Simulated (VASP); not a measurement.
Crystal: TaF3.

```
Ta F
1.0
     3.90120    0.00000    0.00000
     0.00000    3.90120    0.00000
     0.00000    0.00000    3.90120
Ta F
1 3
Direct
  0.00000 0.00000 0.00000
  0.00000 0.00000 0.50000
  0.00000 0.50000 0.00000
  0.50000 0.00000 0.00000
```

| Item | Value |
| --- | --- |
| Program | VASP 6.6.1 |
| Task | relaxation of cell and atoms |
| Functional | PBE |
| Potentials or basis | VASP PAW PBE potentials, release 64 (Ta_pv, F) |
| Cutoff | 600 eV |
| k mesh | 5 × 5 × 5 |
| Occupations | fermi-dirac, width 0.05 eV |
| Spin | no spin polarisation |

At the start: pressure 26.0 GPa; volume 14.84 Å³/atom.

Task: How do energy, volume and symmetry change on relaxing?

Result: Over 4 steps the energy falls by 187.0 meV/atom and the volume is 17.54 Å³/atom (+18.2 %); space group Pm-3m (No. 221, to 0.05 Å).

The path:
| step | energy change (eV) | largest force (eV/Å) | pressure (GPa) | volume (Å³) |
| --- | --- | --- | --- | --- |
| 1 | 0.0000 | 0.0000 | 25.97 | 59.37 |
| 2 | -0.2021 | 0.0000 | -12.32 | 82.55 |
| 3 | -0.7479 | 0.0000 | -0.37 | 70.40 |
| 4 | -0.7481 | 0.0000 | -0.03 | 70.17 |

Final structure:
```cif
data_structure
_symmetry_space_group_name_H-M 'P 1'
_symmetry_Int_Tables_number 1
_cell_length_a 4.1245
_cell_length_b 4.1245
_cell_length_c 4.1245
_cell_angle_alpha 90.000
_cell_angle_beta 90.000
_cell_angle_gamma 90.000
_cell_volume 70.17
loop_
_atom_site_label
_atom_site_type_symbol
_atom_site_fract_x
_atom_site_fract_y
_atom_site_fract_z
_atom_site_occupancy
Ta1 Ta 0.00000 0.00000 0.00000 1
F1 F 0.00000 0.00000 0.50000 1
F2 F 0.00000 0.50000 0.00000 1
F3 F 0.50000 0.00000 0.00000 1
```

Caveat: the volume moved by over 15 % at a fixed basis, so the end points are rough.

The PBE cell relaxation behind this (4 atoms in its input) took 24 s of wall time on one MPI rank of AMD EPYC 9R45 (Zen 5). Command: `mpirun -np 1 vasp_std > vasp.out`. The host was shared, so the time is rough.
